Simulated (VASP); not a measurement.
# CuPd: equation of state with LDA

The system is CuPd.

```
CELL_PARAMETERS angstrom
1.32715 0.76623 4.17447
-1.32715 0.76623 4.17447
0.00000 -1.53246 4.17447
ATOMIC_POSITIONS crystal
Pd 0.50000 0.50000 0.50000
Cu 0.00000 0.00000 0.00000
```

The cell comes from a database or a generator and needn't be the stable form of this composition.

```yaml
Program: VASP 6.6.1
Task: equation of state
Functional: LDA
Potentials_or_basis: VASP PAW LDA potentials, release 64 (Pd, Cu)
Cutoff: 520 eV
k_mesh: 10 × 10 × 10
Occupations: fermi-dirac, width 0.05 eV
Spin: no spin polarisation
```

| Item | Value |
| --- | --- |
| Equilibrium volume | 12.75 Å³/atom |
| Bulk modulus at fixed shape and positions | 204 GPa |
| Pressure derivative of the bulk modulus | 5.3 (rough: it moves with the points fitted) |

Energy against volume, from the lowest point:
| volume (Å³/atom) | energy (meV/atom) |
| --- | --- |
| 12.226 | 14.77 |
| 12.480 | 3.69 |
| 12.735 | 0.00 |
| 12.990 | 2.84 |
| 13.244 | 11.42 |

All runs of the series together: 6 min on 1 thread of Intel(R) Xeon(R) Platinum 8259CL CPU @ 2.50GHz (Skylake/Cascade Lake), with other jobs on the host.

Caveat: the cell was scaled at fixed shape and fractional positions, which overstates the stiffness of a crystal with free parameters, most of all of layers and chains.
